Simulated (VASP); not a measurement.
TePd:

```
Te Pd
1.0
     4.15210    0.00000    0.00000
    -2.07605    3.59582    0.00000
     0.00000    0.00000    5.67190
Te Pd
2 2
Direct
  0.33333 0.66667 0.25000
  0.66667 0.33333 0.75000
  0.00000 0.00000 0.00000
  0.00000 0.00000 0.50000
```

| Quantity | Value |
| --- | --- |
| Program | VASP 6.6.1 |
| Task | relaxation of cell and atoms |
| Functional | LDA |
| Potentials or basis | VASP PAW LDA potentials, release 64 (Te, Pd) |
| Cutoff | 600 eV |
| k mesh | 12 × 12 × 7 |
| Occupations | methfessel-paxton, width 0.1 eV |
| Spin | no spin polarisation |

At the start: pressure -3.4 GPa; volume 21.17 Å³/atom.

Question: Where does the relaxation end?

Answer: Over 6 steps the energy falls by 7.3 meV/atom and the volume is 20.57 Å³/atom (-2.9 %); space group P6_3/mmc (No. 194, to 0.05 Å).

The path:
```csv
step,energy change (eV),largest force (eV/Å),pressure (GPa),volume (Å³)
1,0.0000,0.0000,-3.37,84.68
2,0.0157,0.0000,4.99,79.34
3,-0.0272,0.0000,0.08,82.25
4,-0.0287,0.0000,0.01,82.26
5,-0.0290,0.0000,-0.01,82.27
6,-0.0291,0.0000,-0.01,82.27
```

Final structure:
```
CELL_PARAMETERS angstrom
4.13165 0.00000 0.00000
-2.06583 3.57811 0.00000
0.00000 0.00000 5.56481
ATOMIC_POSITIONS crystal
Te 0.33333 0.66667 0.25000
Te 0.66667 0.33333 0.75000
Pd 0.00000 0.00000 0.00000
Pd 0.00000 0.00000 0.50000
```

The LDA cell relaxation behind this (4 atoms in its input) needed 3 min on one MPI rank of Intel Xeon 6975P-C (Granite Rapids). Command: `mpirun -np 1 vasp_std > vasp.out`. The host was shared with other jobs.
